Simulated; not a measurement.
CdO2:

```
CELL_PARAMETERS angstrom
2.71467 -5.95232 0.00000
2.71467 5.95232 0.00000
-2.44315 0.00000 2.71491
ATOMIC_POSITIONS crystal
Cd 0.11661 0.82320 0.93899
Cd 0.82320 0.11661 0.93899
O 0.22258 0.69969 0.42349
O 0.69969 0.22258 0.42349
O 0.66833 0.66833 0.82474
O 0.04660 0.04660 0.63029
```

The cell comes from a database or a generator and needn't be the stable form of this composition.

Base run:

```yaml
Program: an electronic-structure code
Functional: LDA
Potentials_or_basis: built-in PAW
Cutoff: 420 eV
Density_cutoff: 1680 eV
k_mesh: 7 × 7 × 10
Occupations: fermi-dirac, width 0.05 eV
Spin: no spin polarisation
```

Its results: band gap on the k mesh none (metal or under the smearing width); pressure -13.0 GPa; largest force 1.995 eV/Å.

Problem. The run is repeated on the same cell with these changes: functional from LDA to r2SCAN; cutoff from 420 eV to 500 eV; density cutoff from 1680 eV to 2000 eV. What comes out?

Solution. Band gap on the k mesh none (metal or under the smearing width); pressure -7.5 GPa; largest force 2.490 eV/Å.

Caveats: the PAW data sets come from PBE, with cores solved anew for the run's functional, which leaves a small shift of forces and pressure; forces of over 1 eV/Å show positions far from the minimum, so gaps and moduli don't describe the material at rest.

Not every run made on this cell is shown here.

Wall time of the runs with 6 atoms in the input: LDA band structure, 34 s; r2SCAN band structure, 66 s. They ran on 2 threads of Intel Xeon Platinum 8488C (Sapphire Rapids). The times give a sense of scale, and aren't a controlled comparison. The hosts were shared with other jobs. The program was a development build.
